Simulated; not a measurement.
**Electric field gradients in KBiS2**

```yaml
crystal:
  lattice:
    - [2.06440, 1.19188, 7.36347]
    - [-2.06440, 1.19188, 7.36347]
    - [0.00000, -2.38376, 7.36347]
  atoms:
    - { symbol: K, position: [0.50000, 0.50000, 0.50000] }
    - { symbol: Bi, position: [0.00000, 0.00000, 0.00000] }
    - { symbol: S, position: [0.73773, 0.73773, 0.73773] }
    - { symbol: S, position: [0.26227, 0.26227, 0.26227] }
```

Atom numbers follow the list: K1, Bi2, S3, S4.

Structure: COD 1559617, as refined from experiment and not relaxed.

Methods: DFT, PBE, all-electron PAW with datasets made for the crystal, scalar-relativistic; DFT, PBE, PAW with the program's default frozen-core files, scalar-relativistic.

For the crystal-made all-electron datasets (AE datasets): a Γ-centred 8×8×8 k mesh, Fermi–Dirac smearing of 0.01 eV, cutoff 260 eV (chosen by the program for this cell), no spin polarisation. PAW takes a cutoff of 420 eV at this cell. The runs share mesh, smearing and spin set-up.

No spin–orbit coupling: at heavy atoms the gradients can be off by tens of per cent for that reason.

Vzz is the principal value of largest size of the traceless field-gradient tensor, in 10²¹ V/m², and η = (Vxx − Vyy)/Vzz with |Vzz| ≥ |Vyy| ≥ |Vxx|.

| site | site symmetry | Vzz (η), AE datasets | Vzz (η), PAW |
| --- | --- | --- | --- |
| K1 | -3m | -1.48 (η = 0.00) | -1.50 (η = 0.00) |
| Bi2 | -3m | 2.18 (η = 0.00) | 2.07 (η = 0.00) |
| S3 | 3m | -1.13 (η = 0.00) | -1.13 (η = 0.00) |

The Cartesian tensor at Bi2 from AE datasets, in 10²¹ V/m²:

```
-1.09  0.00  0.00
 0.00 -1.09  0.00
 0.00  0.00  2.18
```

Taking Q(S-33) = -0.0678 b, what quadrupole coupling constant follows at S3 from AE datasets?

Cq = eQVzz/h = 24.180 MHz × -0.0678 × (-1.13) = 1.85 MHz.

Cost: of two timed runs behind this (inputs of 4 atoms), the shorter took 21 s of wall time and the longer 28 s, on one thread (processor not recorded). The program was a development build.
